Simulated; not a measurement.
Ag:

```
CELL_PARAMETERS angstrom
2.93000 0.00000 0.00000
-1.46500 2.53745 0.00000
0.00000 0.00000 4.79000
ATOMIC_POSITIONS crystal
Ag 0.66667 0.33333 0.75000
Ag 0.33333 0.66667 0.25000
```

This isn't the form of Ag at room conditions, which is fcc.

Base run:

| Item | Value |
| --- | --- |
| Program | unnamed code |
| Functional | r2SCAN |
| Potentials or basis | all-electron LAPW, scalar-relativistic |
| Cutoff | 233 eV |
| Density cutoff | 931 eV |
| Basis error allowed | 0.001 eV/atom |
| k mesh | 10 × 10 × 6 |
| Occupations | fermi-dirac, width 0.05 eV |
| Spin | no spin polarisation |

Its results: pressure -2.4 GPa.

The run is repeated on the same cell with these changes: functional from r2SCAN to LDA; occupations from fermi-dirac, width 0.05 eV to gaussian, width 0.05 eV. What comes out?

Pressure -10.4 GPa.

Not every run made on this cell is shown here.

Wall times with 2 atoms in the input: LDA single point, 9.8 s on one thread of Arm Neoverse V2; r2SCAN band structure, 18 s on one thread of Arm Neoverse V1. This isn't a like-for-like benchmark. The hosts were shared, and the program was a development build.
